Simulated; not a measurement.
MgS3:

```
S Mg
1.0
     4.23063    0.00000    0.00000
     0.00000    4.83045    0.00000
     0.00000    0.00000    3.66443
S Mg
3 1
Direct
  0.50000 0.50000 0.65472
  0.00000 0.00000 0.34525
  0.50000 0.00000 0.55686
  0.00000 0.50000 0.10984
```

The cell comes from a database or a generator and needn't be the stable form of this composition.

Base run:

```yaml
Program: an electronic-structure code
Functional: LDA
Potentials_or_basis: built-in PAW
Cutoff: "420 eV (not typed: the program's choice for these potentials)"
k_mesh: 6 × 6 × 7
Occupations: fermi-dirac, width 0.05 eV
Spin: no spin polarisation
```

Its results: pressure -3.5 GPa; largest force 0.047 eV/Å.

The run is repeated on the same cell with these changes: functional from LDA to r2SCAN; cutoff from 420 eV (not typed: the program's choice for these potentials) to 500 eV (not typed: the program's choice for these potentials). What comes out?

Pressure -0.1 GPa; largest force 0.044 eV/Å.

Caveats: the PAW data sets come from PBE, with cores solved anew for the run's functional, which leaves a small shift of forces and pressure.

Wall time of the runs with 4 atoms in the input: LDA band structure, 19 s; r2SCAN band structure, 26 s. They ran on 2 threads of Arm Neoverse V1. Each time covers all that its run computed. The hosts were shared, so the times are rough. The program was a development build.
